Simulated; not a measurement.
A plane-wave DFT run (scalar-relativistic PAW potentials unless the input names others): input and command.

```yaml
crystal:
  lattice:
    - [3.9434611664, 0.0, 0.0]
    - [-1.9717305832, 3.415137549, 0.0]
    - [0.0, 0.0, 8.0323133028]
  atoms:
    - { symbol: Ga, position: [0.3333333333, 0.6666666667, 1.0155958498] }
    - { symbol: Ga, position: [0.6666666667, 0.3333333333, 0.5155958498] }
    - { symbol: Se, position: [0.3333333333, 0.6666666667, 0.3584041502] }
    - { symbol: Se, position: [0.6666666667, 0.3333333333, 0.8584041502] }
basis:
  ecutwfc: 420
kpoints:
  mp_grid: { grid: [12, 12, 6] }
hamiltonian:
  xc: pbe
scf:
  occupations: { method: tetrahedron }
output:
  forces: true
  eigenvalues: true
  stress: true
```

```bash
dft run input.yaml --threads 1 --pin off --max-ram 2560MiB --backend cpu --events-out ev --progress --plain --runs-dir out
```

Abridged log:
```
Warning: output.forces, output.stress, relax.cell or npt_langevin: where a Kohn–Sham band that disperses or a degenerate level is filled in part under the method tetrahedron, the forces or the stress that this run publishes need not agree with its energy (scf.occupations.method in the input reference, under Limitations); prefer a smearing scheme for the forces or the stress
Pseudopotentials: kind: paw
Pseudopotential: Ga, paw, valence charge 13, recommended cutoff 420 eV (normal)
Pseudopotential: Se, paw, valence charge 16, recommended cutoff 420 eV (normal)
Functional definition: PBE
Crystal: 4 atoms, lattice volume = 108.175 Å³
Basis set: ecut = 420 eV, 2115 PW (Γ), exchange–correlation on 54×54×108 points (8 copies of the dense FFT grid, shifted against one another)
Bands: 35, of which v1, the nominal top of the filled ones, is band 29 counted from 1 (28 counted from 0)
Symmetry: 12 space group operations
Space group: P63mc (ITA 186), of the structure as read, at distance tolerance 4.8e-5 Å
k-points: 76 of 864 (time reversal used)
Initial density: superposition of atomic densities (neutral atoms: chi_scale 0, normalization atom), corrected by the library's trained network
Initial wavefunctions: pseudopotential atomic-orbital guess
Functional: x = pbe(κ = 0.804, μ = 0.21951497), c = pbe(β = 0.06672455)
SCF iter   1: F=—  HF=-18505.425784 eV  |F-HF|=—  |Δ(HF+E_count)|=         —  Δρ=2.41e-3  dr2=3.96e-3  ethr=1.77e-3  ⟨swp⟩=6.0  Hψ=9734  notcnv=0
SCF iter   2: F=—  HF=-18505.425112 eV  |F-HF|=—  |Δ(HF+E_count)|=   6.72e-4  Δρ=1.39e-3  dr2=1.87e-3  ethr=6.82e-6  ⟨swp⟩=2.4  Hψ=4992  notcnv=0  defer=86
SCF iter   3: F=—  HF=-18505.425651 eV  |F-HF|=—  |Δ(HF+E_count)|=   5.39e-4  Δρ=5.75e-4  dr2=2.39e-4  ethr=3.22e-6  ⟨swp⟩=2.7  Hψ=4467  notcnv=0  defer=86
SCF iter   4: F=—  HF=-18505.425461 eV  |F-HF|=—  |Δ(HF+E_count)|=   1.91e-4  Δρ=2.08e-4  dr2=8.60e-5  ethr=4.13e-7  ⟨swp⟩=2.0  Hψ=4388  notcnv=0  defer=86
SCF iter   5: F=—  HF=-18505.425550 eV  |F-HF|=—  |Δ(HF+E_count)|=   8.94e-5  Δρ=1.13e-4  dr2=2.33e-5  ethr=1.48e-7  ⟨swp⟩=3.1  Hψ=4399  notcnv=0  defer=86
SCF iter   6: F=—  HF=-18505.425577 eV  |F-HF|=—  |Δ(HF+E_count)|=   2.76e-5  Δρ=3.91e-5  dr2=2.37e-6  ethr=4.01e-8  ⟨swp⟩=3.0  Hψ=4603  notcnv=0  defer=86
SCF iter   7: F=—  HF=-18505.425579 eV  |F-HF|=—  |Δ(HF+E_count)|=   1.69e-6  Δρ=1.80e-5  dr2=4.86e-7  ethr=4.09e-9  ⟨swp⟩=2.2  Hψ=5173  notcnv=0  defer=86
SCF iter   8: F=-18505.425580 eV  HF=-18505.425579 eV  |F-HF|=1.54e-8  |Δ(HF+E_count)|=   3.15e-7  Δρ=8.94e-6  dr2=7.98e-8  ethr=1.72e-10  ⟨swp⟩=4.9  Hψ=12614  notcnv=0
SCF 1 converged in 8 iterations: F = -18505.425580 eV  dr2 = 7.98e-8
SCF converged after 8 iterations
Stability not checked: this state was not tested for a lower state beside it, because cold or Methfessel-Paxton smearing, or corrected tetrahedra, fill the levels in a way that the test cannot read (fill_not_monotonic; see scf.lower_state_search)
Free energy (F): -18505.425580 eV
Harris-Foulkes:  -18505.425579 eV  (|F-HF|=1.54e-8)
Internal energy: -18505.425064 eV  (E = F + TS)
E sigma→0 (E₀):  -18505.425580 eV
Entropy (-TS):   -0.000516 eV (-0.129 meV/atom)
Fermi energy:    6.595561 eV
--- Forces (eV/Å), atoms counted from 1 ---
  atom   1  Ga     0.00000000     0.00000000    -0.00343623
  atom   2  Ga     0.00000000     0.00000000    -0.00343623
  atom   3  Se     0.00000000     0.00000000     0.00345459
  atom   4  Se     0.00000000     0.00000000     0.00345459
--- Stress (GPa, compression-positive) ---
       -0.005914       0.000000       0.000000
        0.000000      -0.005914       0.000000
        0.000000       0.000000       0.056271
  P = ⅓ Tr σ = 0.0148 GPa (0.148 kbar)
```

Apart from outputs, empty bands and the relaxation, which only the reference makes, the input differs from a reference run on usual settings in scf.occupations.width: 0.1 → not typed; scf.occupations.method: "gaussian" → "tetrahedron". The reference, at the same geometry, ended its own course with pressure 0.01 GPa, largest force 0.001 eV/Å, no gap on the mesh. This run converged in 8 SCF iterations with an energy at zero smearing 0.99 meV/atom above the reference's, pressure 0.01 GPa, largest force 0.003 eV/Å, no gap on the mesh.

The run took 21 s on 1 thread of Arm Neoverse V2, on a shared host, peak memory 0.46 GiB.